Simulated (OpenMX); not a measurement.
# Ag (Fm-3m) in OpenMX: further runs

One crystal, Ag, is run at these levels: PBE+D4+U, PBE+U, LDA; tasks: single point, atomic charges, density of states, Wannier functions.

All numbers are computed with OpenMX 3.8.5; they aren't measurements. Logs are shortened: lines on timing, memory, paths and dates and some standing lists are left out, and cuts for length are marked.

### 1 The structure

It takes space group Fm-3m (No. 225, cubic). The conventional cell has a = 4.085 Å, b = 4.085 Å, c = 4.085 Å, α = 90.00°, β = 90.00°, γ = 90.00°. Around Ag (site symmetry m-3m) lie 12 Ag at 2.89 Å.

### 2 Single point, PBE+D4+U, collinear spin, ferromagnetic start

The input, run.py:

```python
from ase.io import read
from ase.calculators.openmx import OpenMX
from ase.calculators.mixing import SumCalculator
from dftd4.ase import DFTD4

atoms = read('Ag.cif')

def calculator():
    omx = OpenMX(
        label='Ag',
        command='openmx',
        nohup=True,
        xc='GGA-PBE',
        kpts=(9, 9, 9),
        system_currentdirectory='./',
        data_path='./DFT_DATA13',
        level_of_fileout=1,
        definition_of_atomic_species=[['Ag', 'Ag7.0-s3p2d2', 'Ag_PBE13']],
        hubbard_u_values=[['Ag', '1s', '0.0', '2s', '0.0', '3s', '0.0', '1p', '0.0', '2p', '0.0', '1d', '6.0', '2d', '0.0']],
        atoms_speciesandcoordinates_unit='Ang',
        atoms_speciesandcoordinates=[['1', 'Ag', '0', '0', '0', 8.75, 8.25, 'ex']],
        scf_spinpolarization='on',
        scf_hubbard_u=True,
        scf_hubbard_occupation='onsite',
        scf_electronictemperature=580.226,
        scf_energycutoff=400.0,
        scf_maxiter=120,
        scf_eigenvaluesolver='band',
        scf_mixing_type='rmm-diisk',
        scf_init_mixing_weight=0.05,
        scf_min_mixing_weight=0.001,
        scf_max_mixing_weight=0.3,
        scf_mixing_history=25,
        scf_mixing_startpulay=8,
        scf_criterion=1e-07,
    )
    return SumCalculator([omx, DFTD4(method='pbe')])

atoms.calc = calculator()
print('forces_eV_A', atoms.get_forces().round(6).tolist())
print('energy_eV', round(atoms.get_potential_energy(), 6))
print('dispersion_eV', round(atoms.calc.mixer.calcs[1].get_potential_energy(atoms), 6))
```

The input, Ag.cif:

```cif
data_Ag
_cell_length_a 2.88888475
_cell_length_b 2.88888475
_cell_length_c 2.88888475
_cell_angle_alpha 60.00000000
_cell_angle_beta 60.00000000
_cell_angle_gamma 60.00000000
_space_group_name_H-M_alt 'P1'
_space_group_name_Hall 'P 1'
_space_group_IT_number 1
loop_
_space_group_symop_operation_xyz
'x,y,z'
loop_
_atom_site_label
_atom_site_type_symbol
_atom_site_symmetry_multiplicity
_atom_site_Wyckoff_symbol
_atom_site_fract_x
_atom_site_fract_y
_atom_site_fract_z
_atom_site_occupancy
Ag1 Ag 1 a 0.0000000000 0.0000000000 0.0000000000 1
```

Potentials or basis: OpenMX 2013 PBE set, Ag7.0-s3p2d2, grid cutoff 400 Ry.

The run is started by

```bash
$ python run.py > run.log
```

Standard output:

```text
Required cutoff energy (Ryd) for 3D-grids = 400.0000
      Used cutoff energy (Ryd) for 3D-grids = 389.4475, 389.4475, 389.4475
  Num. of grids of a-, b-, and c-axes = 28, 28, 28

  Num.Grid1.    28
  Num.Grid2.    28
  Num.Grid3.    28

  Cell_Volume =    115.046168223905 (Bohr^3)
  GridVol     =      0.005240805768 (Bohr^3)
  Cell vectors (bohr) of the grid cell (gtv)
    gtv_a =  0.194971449646,  0.000000000000,  0.000000000000
    gtv_b =  0.097485724823,  0.168850228406,  0.000000000000
    gtv_c =  0.097485724823,  0.056283409469,  0.159193522014
    |gtv_a| =  0.194971449646
    |gtv_b| =  0.194971449646
    |gtv_c| =  0.194971449646

***********************************************************

***********************************************************
                  SCF history at MD= 1
***********************************************************

   SCF=   1  NormRD=  1.000000000000  Uele= -15.917083247061
   SCF=   2  NormRD=  1.652113023235  Uele= -15.012719787211
   SCF=   3  NormRD=  1.618205472997  Uele= -15.035946356436
   SCF=   4  NormRD=  0.977078488742  Uele= -15.541339370567
   SCF=   5  NormRD=  0.697382592769  Uele= -15.698057286795
   SCF=   6  NormRD=  0.505406063963  Uele= -15.752649077910
   SCF=   7  NormRD=  0.365790203961  Uele= -15.775401940052
   SCF=   8  NormRD=  0.183237532099  Uele= -15.786946487550
   SCF=   9  NormRD=  0.035602346520  Uele= -15.806135940762
   SCF=  10  NormRD=  0.697062823110  Uele= -17.461812459485
[... 58 lines left out ...]
   SCF=  69  NormRD=  0.000938819199  Uele= -18.311512169859
   SCF=  70  NormRD=  0.000040234438  Uele= -18.311024600995
   SCF=  71  NormRD=  0.000053304922  Uele= -18.311075973557
   SCF=  72  NormRD=  0.000016125438  Uele= -18.311120991562
   SCF=  73  NormRD=  0.000004506046  Uele= -18.311134021606
   SCF=  74  NormRD=  0.000001523719  Uele= -18.311137539811
   SCF=  75  NormRD=  0.000000279075  Uele= -18.311138814380
   SCF=  76  NormRD=  0.000000175010  Uele= -18.311139027501
   SCF=  77  NormRD=  0.000000020001  Uele= -18.311139169166
   SCF=  78  NormRD=  0.000000005077  Uele= -18.311139196283

***********************************************************
        Total energy (Hartree) at MD = 1
***********************************************************

  Uele.        -18.311139196283

  Ukin.         49.470076678992
  UH0.       -1424.583872405816
  UH1.           0.007694168968
  Una.         -36.773938796117
  Unl.         -12.136153549596
  Uxc0.         -7.982246130053
  Uxc1.         -7.982246129994
  Ucore.      1326.052041201259
  Uhub.         -0.274591658718
  Ucs.           0.000000000000
  Uzs.           0.000000000000
  Uzo.           0.000000000000
  Uef.           0.000000000000
  UvdW           0.000000000000
  Utot.       -114.203236621074

  Note:
[... 19 lines left out ...]
  (see also PRB 72, 045121(2005) for the energy contributions)

  Chemical potential (Hartree)      -0.165506517161

***********************************************************
           Eigenvalues (Hartree) of SCF KS-eq.
***********************************************************

   Chemical Potential (Hatree) =  -0.16550651716109
   Number of States            =  17.00000000000010
   Eigenvalues
              Up-spin           Down-spin

   kloop=0
   k1=  -0.44444 k2=  -0.44445 k3=  -0.44444

    1   -2.20195193847479  -2.20195193846873
    2   -2.19731695593231  -2.19731695592602
    3   -2.19731692728374  -2.19731692727747
    4   -0.52327001770874  -0.52327001786776
    5   -0.52295979329197  -0.52295979350428
    6   -0.52295957502013  -0.52295957523244
    7   -0.45211387042656  -0.45211387058909
    8   -0.45211362032982  -0.45211362049236
    9   -0.18899372691219  -0.18899372692376
   10   -0.02731914263011  -0.02731914266541
   11    0.64514137285516   0.64514137284446
[... 82 lines left out ...]
  dxy         0    1.082912345  1.082912345   2.165824690  -0.000000000
  dxz         0    1.083109067  1.083109067   2.166218133  -0.000000000
  dyz         0    1.083174867  1.083174867   2.166349735  -0.000000000
   sum over m      5.414550605  5.414550605  10.829101210  -0.000000000
  d3z^2-r^2   1   -0.037246908 -0.037246908  -0.074493816   0.000000000
  dx^2-y^2    1   -0.042129992 -0.042129992  -0.084259984   0.000000000
  dxy         1   -0.042150245 -0.042150245  -0.084300490   0.000000000
  dxz         1   -0.047060828 -0.047060828  -0.094121656   0.000000000
  dyz         1   -0.047086409 -0.047086409  -0.094172817   0.000000000
   sum over m     -0.215674382 -0.215674382  -0.431348764   0.000000000
   sum over m+mul  5.198876223  5.198876223  10.397752446  -0.000000000

***********************************************************
       Occupation Number in LDA+U and Constraint DFT

    Eigenvalues and eigenvectors for a matrix consisting
           of occupation numbers on each site
***********************************************************

    1   Ag

     spin= 0

  Sum = 10.581948473540

                    1       2       3       4       5       6       7       8
  Individual      0.0011  0.0090  0.0299  0.0300  0.0300  0.0394  0.0394  0.0395

  s           0  -0.0550 -0.1480  0.0000  0.0000  0.0000  0.0000 -0.0000  0.0000
  s           1   0.7597 -0.6479  0.0000  0.0000  0.0000  0.0000 -0.0000  0.0004
  s           2  -0.6479 -0.7472  0.0000  0.0000  0.0000  0.0000 -0.0000  0.0002
  px          0  -0.0000  0.0000  0.0034  0.0010  0.0021 -0.0000  0.0000 -0.0000
  py          0   0.0000 -0.0000  0.0020  0.0010 -0.0034  0.0000 -0.0000 -0.0000
  pz          0   0.0000 -0.0000  0.0014 -0.0038 -0.0003  0.0000 -0.0000 -0.0000
  px          1  -0.0000 -0.0000 -0.8167 -0.2453 -0.5224  0.0000 -0.0000  0.0000
  py          1   0.0000 -0.0000 -0.4712 -0.2391  0.8490 -0.0000  0.0000  0.0000
  pz          1   0.0000 -0.0000 -0.3332  0.9395  0.0797 -0.0000  0.0000  0.0000
  d3z^2-r^2   0   0.0000  0.0000  0.0000  0.0000  0.0000  0.0005  0.2234 -0.0792
  dx^2-y^2    0  -0.0000 -0.0000 -0.0000 -0.0000 -0.0000  0.1699  0.0305  0.0914
  dxy         0  -0.0000 -0.0001 -0.0000 -0.0000  0.0000 -0.0978  0.0538  0.1585
  dxz         0  -0.0000 -0.0000 -0.0000  0.0000  0.0000 -0.0664  0.0428  0.1121
[... 16 lines left out ...]
  px          1  -0.0000 -0.0000  0.0000 -0.0034 -0.0008 -0.0022 -0.0000 -0.0000
  py          1   0.0000 -0.0000 -0.0000 -0.0020 -0.0013  0.0033  0.0000  0.0000
  pz          1  -0.0000  0.0000 -0.0000 -0.0014  0.0038  0.0007  0.0000  0.0000
  d3z^2-r^2   0  -0.0026 -0.0047 -0.0004  0.0000  0.0000  0.0000  0.0009 -0.9078
  dx^2-y^2    0  -0.1350 -0.0059  0.0005 -0.0000 -0.0000 -0.0000  0.7462 -0.0924
  dxy         0   0.0006 -0.1383  0.0009 -0.0000 -0.0000  0.0000 -0.4301 -0.1621
  dxz         0  -0.0066  0.1954  0.0006 -0.0000  0.0000  0.0000 -0.2242 -0.2527
  dyz         0   0.1977  0.0028  0.0004  0.0000  0.0000  0.0000  0.3896 -0.1453
  d3z^2-r^2   1  -0.0094 -0.0172  0.0001  0.0000  0.0000  0.0000 -0.0002  0.2214
  dx^2-y^2    1  -0.5487 -0.0229 -0.0001 -0.0000 -0.0000 -0.0000 -0.1818  0.0226
  dxy         1   0.0035 -0.5605 -0.0002 -0.0000 -0.0000  0.0000  0.1048  0.0397
  dxz         1  -0.0258  0.7922 -0.0001 -0.0000  0.0000  0.0000  0.0548  0.0614
  dyz         1   0.8005  0.0121 -0.0001 -0.0000 -0.0000 -0.0000 -0.0952  0.0353

                   17      18      19
  Individual      1.2749  1.2800  1.2800

  s           0  -0.0013  0.0000  0.0000
  s           1  -0.0000 -0.0000 -0.0000
  s           2   0.0000 -0.0000 -0.0000
  px          0  -0.0000  0.0000  0.0000
  py          0  -0.0000  0.0000  0.0000
  pz          0  -0.0000  0.0000 -0.0000
  px          1  -0.0000  0.0000  0.0000
  py          1  -0.0000  0.0000  0.0000
  pz          1  -0.0000  0.0000 -0.0000
  d3z^2-r^2   0  -0.3235 -0.0516 -0.1112
  dx^2-y^2    0   0.3735 -0.4773 -0.1042
  dxy         0   0.6478 -0.0116 -0.5587
  dxz         0   0.4581 -0.1132  0.7786
  dyz         0   0.2642  0.8361  0.0312
  d3z^2-r^2   1   0.0792  0.0129  0.0277
  dx^2-y^2    1  -0.0914  0.1176  0.0259
  dxy         1  -0.1585  0.0030  0.1379
  dxz         1  -0.1121  0.0280 -0.1921
  dyz         1  -0.0647 -0.2065 -0.0076

     spin= 1

  Sum = 10.581948477518

                    1       2       3       4       5       6       7       8
  Individual      0.0011  0.0090  0.0299  0.0300  0.0300  0.0394  0.0394  0.0395

  s           0  -0.0550 -0.1480  0.0000  0.0000  0.0000  0.0000 -0.0000  0.0000
  s           1   0.7597 -0.6479  0.0000  0.0000  0.0000  0.0000 -0.0000  0.0004
  s           2  -0.6479 -0.7472  0.0000  0.0000  0.0000  0.0000 -0.0000  0.0002
  px          0  -0.0000  0.0000  0.0034  0.0010  0.0021 -0.0000  0.0000 -0.0000
  py          0   0.0000 -0.0000  0.0020  0.0010 -0.0034  0.0000 -0.0000 -0.0000
  pz          0   0.0000 -0.0000  0.0014 -0.0038 -0.0003  0.0000 -0.0000 -0.0000
  px          1  -0.0000 -0.0000 -0.8167 -0.2453 -0.5224  0.0000 -0.0000  0.0000
  py          1   0.0000 -0.0000 -0.4712 -0.2391  0.8490 -0.0000  0.0000  0.0000
  pz          1   0.0000 -0.0000 -0.3332  0.9395  0.0797 -0.0000  0.0000  0.0000
  d3z^2-r^2   0   0.0000  0.0000  0.0000  0.0000  0.0000  0.0005  0.2234 -0.0792
  dx^2-y^2    0  -0.0000 -0.0000 -0.0000 -0.0000 -0.0000  0.1699  0.0305  0.0914
  dxy         0  -0.0000 -0.0001 -0.0000 -0.0000  0.0000 -0.0978  0.0538  0.1585
  dxz         0  -0.0000 -0.0000 -0.0000  0.0000  0.0000 -0.0664  0.0428  0.1121
[... 16 lines left out ...]
  px          1  -0.0000 -0.0000  0.0000 -0.0034 -0.0008 -0.0022 -0.0000 -0.0000
  py          1   0.0000 -0.0000 -0.0000 -0.0020 -0.0013  0.0033  0.0000  0.0000
  pz          1  -0.0000  0.0000 -0.0000 -0.0014  0.0038  0.0007  0.0000  0.0000
  d3z^2-r^2   0  -0.0026 -0.0047 -0.0004  0.0000  0.0000  0.0000  0.0009 -0.9078
  dx^2-y^2    0  -0.1350 -0.0059  0.0005 -0.0000 -0.0000 -0.0000  0.7462 -0.0924
  dxy         0   0.0006 -0.1383  0.0009 -0.0000 -0.0000  0.0000 -0.4301 -0.1621
  dxz         0  -0.0066  0.1954  0.0006 -0.0000  0.0000  0.0000 -0.2242 -0.2527
  dyz         0   0.1977  0.0028  0.0004  0.0000  0.0000  0.0000  0.3896 -0.1453
  d3z^2-r^2   1  -0.0094 -0.0172  0.0001  0.0000  0.0000  0.0000 -0.0002  0.2214
  dx^2-y^2    1  -0.5487 -0.0229 -0.0001 -0.0000 -0.0000 -0.0000 -0.1818  0.0226
  dxy         1   0.0035 -0.5605 -0.0002 -0.0000 -0.0000  0.0000  0.1048  0.0397
  dxz         1  -0.0258  0.7922 -0.0001 -0.0000  0.0000  0.0000  0.0548  0.0614
  dyz         1   0.8005  0.0121 -0.0001 -0.0000 -0.0000 -0.0000 -0.0952  0.0353

                   17      18      19
  Individual      1.2749  1.2800  1.2800

  s           0  -0.0013  0.0000  0.0000
  s           1  -0.0000 -0.0000 -0.0000
  s           2   0.0000 -0.0000 -0.0000
  px          0  -0.0000  0.0000  0.0000
  py          0  -0.0000  0.0000  0.0000
  pz          0  -0.0000  0.0000 -0.0000
  px          1  -0.0000  0.0000  0.0000
  py          1  -0.0000  0.0000  0.0000
  pz          1  -0.0000  0.0000 -0.0000
  d3z^2-r^2   0  -0.3235 -0.0516 -0.1112
  dx^2-y^2    0   0.3735 -0.4773 -0.1042
  dxy         0   0.6478 -0.0116 -0.5587
  dxz         0   0.4581 -0.1132  0.7786
  dyz         0   0.2642  0.8361  0.0312
  d3z^2-r^2   1   0.0792  0.0129  0.0277
  dx^2-y^2    1  -0.0914  0.1176  0.0259
  dxy         1  -0.1585  0.0030  0.1379
  dxz         1  -0.1121  0.0280 -0.1921
  dyz         1  -0.0647 -0.2065 -0.0076

***********************************************************
       xyz-coordinates (Ang) and forces (Hartree/Bohr)
***********************************************************

<coordinates.forces
  1
    1    Ag     0.00000   0.00000   0.00000   0.000000000000  0.000000000000 -0.000000000000
coordinates.forces>

***********************************************************
       Fractional coordinates of the final structure
***********************************************************

     1     Ag     0.00000000000000   0.00000000000000   0.00000000000000
```

It took 3.4 min on 1 thread of Arm Neoverse V1, shared host; peak memory 0.48 GiB.

Results:

| Item | Value |
| --- | --- |
| Free energy | -3108.1986 eV |
| Band gap on the k mesh | none (metal or under the smearing width) |
| Net moment | 0.00 μB per cell |
| Dispersion energy per atom | -0.568 eV |

Levels at points of the mesh, in eV from the Fermi level:
Spin up:
| k point | band 4 | band 5 | band 6 | band 7 | band 8 | band 9 | band 10 | band 11 | band 12 | band 13 |
| --- | --- | --- | --- | --- | --- | --- | --- | --- | --- | --- |
| (0.00, 0.00, 0.00) | -11.40 | -11.37 | -11.37 | -11.15 | -11.15 | -7.11 | 26.68 | 26.68 | 26.70 | 36.40 |
Spin down:
```csv
k point,band 6,band 7,band 8,band 9,band 10,band 11
"(0.00, 0.00, 0.00)",-11.37,-11.15,-11.15,-7.11,26.68,26.68
```

Caveat: U acts on the first radial function of the shell alone, so its value doesn't carry over to other programs; the basis of atomic orbitals isn't converged, which shifts pressures, moduli and gaps; the U is typed as a test and isn't derived for this compound.

(Part 1 of 3 ends here.)
